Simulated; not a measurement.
Method: DFT PBE+D3(BJ), scalar-relativistic, plane waves, PAW.

Structure of NiO$_{2}$:

```
CELL_PARAMETERS angstrom
1.40530 0.81135 4.81450
-1.40530 0.81135 4.81450
0.00000 -1.62270 4.81450
ATOMIC_POSITIONS crystal
Ni 0.00000 0.00000 0.00000
O 0.60130 0.60130 0.60130
O 0.39870 0.39870 0.39870
```

Cutoff 420 eV; k points 12×12×12 on the computed 3-atom cell (Γ-centred); Gaussian smearing, width 0.02 eV; no spin polarisation.

Levels along Γ–T–H2 | H0–L–Γ–S0 | S2–F–Γ, in eV from a zero inside the gap, sorted by energy at each point. Points in fractions of the primitive reciprocal vectors: Γ (0.000 0.000 0.000), T (0.500 0.500 0.500), H2 (0.814 0.186 0.500), H0 (0.500 -0.186 0.186), L (0.500 0.000 0.000), S0 (0.343 -0.343 0.000), S2 (0.657 0.000 0.343), F (0.500 0.000 0.500).
```tsv
point	k (1/Å, with 2π)	band 12	band 13	band 14	band 15	band 16	band 17	band 18
Γ	0.000	-1.60	-1.60	-1.30	-0.90	1.76	1.76	6.99
-	0.093	-1.60	-1.60	-1.38	-0.85	1.76	1.76	7.05
-	0.186	-1.60	-1.60	-1.56	-0.78	1.75	1.75	7.21
-	0.280	-1.78	-1.59	-1.59	-0.70	1.75	1.75	7.48
-	0.373	-2.01	-1.58	-1.58	-0.65	1.74	1.74	7.82
-	0.466	-2.21	-1.57	-1.57	-0.61	1.73	1.73	8.21
-	0.559	-2.35	-1.56	-1.56	-0.59	1.73	1.73	8.62
T	0.652	-2.40	-1.56	-1.56	-0.59	1.72	1.72	9.00
-	0.853	-2.23	-1.69	-1.44	-0.52	1.52	1.67	9.17
-	1.054	-1.87	-1.84	-1.25	-0.51	1.07	1.53	9.59
-	1.255	-1.92	-1.67	-1.15	-0.69	0.74	1.35	10.08
-	1.456	-1.97	-1.95	-1.05	-1.03	0.76	1.19	10.63
-	1.657	-2.46	-1.99	-1.44	-1.01	0.92	1.09	11.29
-	1.857	-2.94	-2.13	-1.49	-1.11	0.99	1.05	12.15
H2	2.058	-3.26	-2.27	-1.28	-1.28	0.95	1.06	13.11
H0	2.058	-3.26	-2.27	-1.28	-1.28	0.95	1.06	13.11
-	2.177	-3.27	-2.29	-1.40	-1.17	0.92	1.08	13.49
-	2.295	-3.15	-2.26	-1.53	-1.10	0.94	1.12	13.31
-	2.414	-2.99	-2.21	-1.67	-1.11	1.04	1.16	12.87
-	2.532	-2.84	-2.16	-1.83	-1.19	1.20	1.21	12.33
-	2.651	-2.71	-2.12	-2.00	-1.32	1.23	1.40	11.86
-	2.769	-2.59	-2.16	-2.11	-1.46	1.25	1.55	11.54
L	2.888	-2.53	-2.23	-2.12	-1.53	1.25	1.61	11.42
-	3.075	-2.50	-2.06	-1.97	-1.46	1.19	1.59	11.06
-	3.262	-2.24	-1.72	-1.70	-1.28	1.02	1.55	10.41
-	3.449	-2.04	-1.42	-1.27	-1.08	0.84	1.52	9.62
-	3.636	-1.96	-1.28	-0.97	-0.89	0.86	1.54	8.73
-	3.823	-1.87	-1.33	-1.04	-0.80	1.21	1.63	7.88
-	4.010	-1.72	-1.49	-1.21	-0.84	1.60	1.72	7.23
Γ	4.197	-1.60	-1.60	-1.30	-0.90	1.76	1.76	6.99
-	4.416	-1.75	-1.46	-1.17	-0.84	1.54	1.70	7.32
-	4.635	-1.89	-1.29	-0.91	-0.84	1.10	1.51	8.18
-	4.854	-1.96	-1.42	-1.03	-0.76	0.91	1.25	9.31
-	5.073	-2.00	-1.90	-1.41	-0.76	1.02	1.03	10.55
-	5.292	-2.48	-2.03	-1.72	-0.86	0.93	1.14	11.81
-	5.511	-3.02	-2.23	-1.57	-1.04	0.91	1.12	12.97
S0	5.730	-3.28	-2.29	-1.33	-1.23	0.93	1.07	13.31
S2	5.730	-3.28	-2.29	-1.33	-1.23	0.93	1.07	13.31
-	5.830	-3.14	-2.26	-1.32	-1.26	0.94	1.09	13.06
-	5.930	-2.96	-2.22	-1.43	-1.24	0.95	1.15	12.82
-	6.031	-2.79	-2.18	-1.55	-1.26	0.95	1.26	12.59
-	6.131	-2.63	-2.15	-1.68	-1.33	0.95	1.40	12.37
-	6.232	-2.48	-2.13	-1.83	-1.44	0.95	1.53	12.19
-	6.332	-2.33	-2.14	-1.98	-1.53	0.94	1.63	12.06
F	6.433	-2.23	-2.15	-2.08	-1.58	0.94	1.66	12.01
-	6.627	-2.30	-2.06	-1.93	-1.39	0.86	1.64	11.76
-	6.822	-2.14	-1.82	-1.74	-1.06	0.68	1.59	11.02
-	7.016	-1.97	-1.47	-1.44	-0.81	0.54	1.55	10.03
-	7.211	-1.92	-1.30	-1.16	-0.69	0.70	1.56	8.96
-	7.405	-1.85	-1.33	-1.14	-0.72	1.16	1.64	7.97
-	7.600	-1.72	-1.50	-1.24	-0.82	1.59	1.72	7.25
Γ	7.795	-1.60	-1.60	-1.30	-0.90	1.76	1.76	6.99
```

A ferromagnetic start lost its moments in a first run, so spin was left out; other magnetic orders weren't tried.

Run time: a run of the PBE+D3(BJ) single point behind this (3 atoms in its input) took 2.1 min on one thread of Intel Xeon at 2.5 GHz (Skylake/Cascade Lake), with a peak memory of 0.51 GiB. The command was `dft run input.yaml --threads 1 --pin off --max-ram 2560MiB --backend cpu --events-out ev --progress --plain --runs-dir out`. The host was shared, so the time is rough. The program was a development build.
